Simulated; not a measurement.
# Varying the input for NbRu

All trials start from this input:

```yaml
crystal:
  lattice:
    - [3.0, 0.0, 0.0]
    - [0.0, 3.0, 0.0]
    - [0.0, 0.0, 3.38]
  atoms:
    - { symbol: Nb, position: [0.0, 0.0, 0.0] }
    - { symbol: Ru, position: [0.5, 0.5, 0.5] }
basis:
  ecutwfc: 420
kpoints:
  mp_grid: { grid: [6, 6, 4] }
hamiltonian:
  xc: pbe
scf:
  occupations: { method: gaussian, width: 0.1 }
output:
  forces: true
  stress: true
  eigenvalues: true
```

Command:

```bash
dft run input.yaml --threads 1 --pin off --max-ram 1331MiB --backend cpu --events-out ev --progress --plain --runs-dir out
```

The run converges in 6 SCF iterations on 30 irreducible k-points: pressure 13.38 GPa, no gap.

These settings were drawn at random to show what each does; none of the numbers is a converged property of the crystal. Each trial's input is given as a difference from the reference's; energies are extrapolated to zero smearing where there is one, and pressure is positive in compression. Charged cells sit in a uniform background, and their pressures hang on that convention.

Trial 1:

```diff
 basis:
-  ecutwfc: 420
+  ecutwfc: high
+  ecutrho_ratio: 2
 kpoints:
-  mp_grid: { grid: [6, 6, 4] }
+  mp_grid: { grid: [6, 6, 6] }
 scf:
+  max_iter: 80
+  convergence: { dr2_threshold: "1e-10 eV" }
```

The program refuses the input:

```text
Error: YAML parse error: error: line 10 column 12: expected `<number> [<unit>]`, got `high`
```

Next try, with these keys changed back:

```diff
 basis:
-  ecutwfc: high
+  ecutwfc: 420
```

The run converges in 7 SCF iterations on 40 irreducible k-points: energy 6.42 meV per atom above the reference, pressure 12.92 GPa, no gap. It warns that the density cutoff lies under the recommended one.

Trial 2:

```diff
 kpoints:
-  mp_grid: { grid: [6, 6, 4] }
+  mp_grid: { grid: [2, 2, 2] }
 scf:
+  eigensolver: { mixed_precision: false }
+  max_iter: 54
```

The run converges in 8 SCF iterations on 6 irreducible k-points: energy 441 meV per atom above the reference, pressure 7.50 GPa, no gap.

Trial 3:

```diff
 hamiltonian:
+  hubbard: { sites: [{ species: Nb, l: d, u_eff: 1.9 }], projectors: atomic }
 scf:
-  occupations: { method: gaussian, width: 0.1 }
+  occupations: { method: fermi_dirac, width: "0.02 Ry" }
+  max_iter: 80
+  convergence: { dr2_threshold: "1e-4 eV" }
```

The run converges in 7 SCF iterations on 30 irreducible k-points: pressure 12.23 GPa, no gap. It warns that the count of filled bands differs between k-points; that the SCF threshold is loose for the forces; that the SCF threshold is loose for the stress. Under a U the state reached may not be the lowest.

Trial 4:

```diff
+total_charge: -0.1
```

The run converges in 6 SCF iterations on 30 irreducible k-points: pressure 11.14 GPa (with the neutralising background of the charged cell), no gap.

Trial 5:

```diff
 hamiltonian:
+  dispersion: d3bj
```

The run converges in 6 SCF iterations on 30 irreducible k-points: pressure 5.65 GPa, no gap.

Trial 6:

```diff
 hamiltonian:
+  hubbard:
+    sites: [{ species: Ru, l: d, u: 7.4, j: 0.81 }]
+    projectors: atomic
+  dispersion: d3bj
```

The run converges in 9 SCF iterations on 30 irreducible k-points: pressure -1.99 GPa, no gap. It warns that the count of filled bands differs between k-points.

Wall-clock times with 2 atoms in the input, where recorded: PBE single point (4 runs), 2.6 to 5.3 s each; PBE+D3(BJ) single point, 3.8 s; PBE+D3(BJ)+U single point, 4.3 s; PBE+U single point, 5.1 s. They ran on one thread (processor not recorded). Each time covers all that its run computed. The program was a development build.
